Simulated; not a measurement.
**SrHg: LAPW beside PAW**

The same cell of SrHg is computed with LAPW, all electrons, PAW on the default files and all-electron PAW on datasets made for the crystal, to set the results side by side.

Program: an electronic-structure code. Level of theory: DFT PBEsol, scalar-relativistic. These are calculated values, not measurements.

## Step 1: The structure to begin with

The structure is cubic, space group Pm-3m (No. 221). The conventional cell has a = 3.955 Å, b = 3.955 Å, c = 3.955 Å, α = 90.00°, β = 90.00°, γ = 90.00°. Around Sr (site symmetry m-3m) lie 8 Hg at 3.43 Å. Hg (site symmetry m-3m) is surrounded by 8 Sr at 3.43 Å.

Coordinates:

```cif
data_structure
_symmetry_space_group_name_H-M 'Pm-3m'
_symmetry_Int_Tables_number 221
_cell_length_a 3.9550
_cell_length_b 3.9550
_cell_length_c 3.9550
_cell_angle_alpha 90.000
_cell_angle_beta 90.000
_cell_angle_gamma 90.000
_cell_volume 61.86
loop_
_atom_site_label
_atom_site_type_symbol
_atom_site_symmetry_multiplicity
_atom_site_Wyckoff_symbol
_atom_site_fract_x
_atom_site_fract_y
_atom_site_fract_z
_atom_site_occupancy
Sr1 Sr 1 b 0.50000 0.50000 0.50000 1
Hg1 Hg 1 a 0.00000 0.00000 0.00000 1
```

The file gives the conventional cell by its symmetry; the runs use the cell typed in the input.

Structure: COD 1523313, as refined from experiment and not relaxed.

Atoms are numbered in the order of the input: Sr1, Hg2.

## Step 2: LAPW, all electrons

Input file input.yaml:

```yaml
crystal:
  lattice:
    - [3.955, 0.0, 0.0]
    - [0.0, 3.955, 0.0]
    - [0.0, 0.0, 3.955]
  atoms:
    - { symbol: Sr, position: [0.5, 0.5, 0.5] }
    - { symbol: Hg, position: [0.0, 0.0, 0.0] }
kpoints:
  mp_grid: { grid: [8, 8, 8] }
  band_path:
    path:
      - [0.0, 0.0, 0.0]
      - [0.0, 0.5, 0.0]
      - [0.5, 0.5, 0.0]
      - [0.0, 0.0, 0.0]
      - [0.5, 0.5, 0.5]
      - [0.0, 0.5, 0.0]
      - [0.5, 0.5, 0.5]
      - [0.5, 0.5, 0.0]
    npoints: 14
scf:
  occupations: { method: fermi_dirac, width: 0.08 }
hamiltonian:
  xc: pbesol
  pseudopotentials: { kind: all_electron, lapw: { basis_error: 0.001 } }
output:
  forces: true
  stress: true
  eigenvalues: true
  fatbands: true
  populations: true
  dos: { projected: true, de: 0.2, e_range: [-14, 8] }
```

On the command line:

```console
> dft run input.yaml --threads 1 --pin off --max-ram 3072MiB --backend cpu --events-out ev --progress --plain --runs-dir out
```

## Step 3: PAW on the default files

Changes to input.yaml since step 2:

```diff
@@ -25,3 +25,3 @@
   xc: pbesol
-  pseudopotentials: { kind: all_electron, lapw: { basis_error: 0.001 } }
+  pseudopotentials: { kind: paw }
 output:
@@ -30,4 +30,9 @@
   eigenvalues: true
-  fatbands: true
+  efg: { contact_densities: true }
   populations: true
+  bader: true
   dos: { projected: true, de: 0.2, e_range: [-14, 8] }
+  write_density: true
+  write_potential: true
+  elf: true
+  volumetric_format: npy
```

## Step 4: All-electron PAW on datasets made for the crystal

Changes to input.yaml since step 3:

```diff
@@ -20,3 +20,3 @@
       - [0.5, 0.5, 0.0]
-    npoints: 14
+    npoints: 8
 scf:
@@ -25,3 +25,3 @@
   xc: pbesol
-  pseudopotentials: { kind: paw }
+  pseudopotentials: { kind: all_electron, datasets: crystal }
 output:
@@ -31,8 +31 @@
   efg: { contact_densities: true }
-  populations: true
-  bader: true
-  dos: { projected: true, de: 0.2, e_range: [-14, 8] }
-  write_density: true
-  write_potential: true
-  elf: true
-  volumetric_format: npy
```

(Steps that only read results are left out.)

Before running it: what results should come out? Wanted: pressure; gap; Bader charges.

As calculated:

| quantity | value |
| --- | --- |
| pressure | LAPW -0.93, PAW -0.93, crystal datasets -0.93 GPa |
| gap (LAPW) | none |
| Bader charges (PAW) | Sr1 +1.22, Hg2 -1.22 e |

What this shows: At this geometry the cell is under tension of 0.9 GPa, so it would shrink if let go. There is no gap at this level; the crystal is a metal here. PAW lies less than 0.01 GPa from LAPW in pressure. LAPW took about 2.1 times as long as PAW (27 s against 13 s, on a shared host and with the outputs that each input asks for). Spin-orbit coupling is left out, though the cell holds Hg; in elements this heavy it can shift bands and gaps by tenths of an eV.

Hardware for the timed runs behind this: one thread of Arm Neoverse V2. The machines were shared, and the program was a development build.
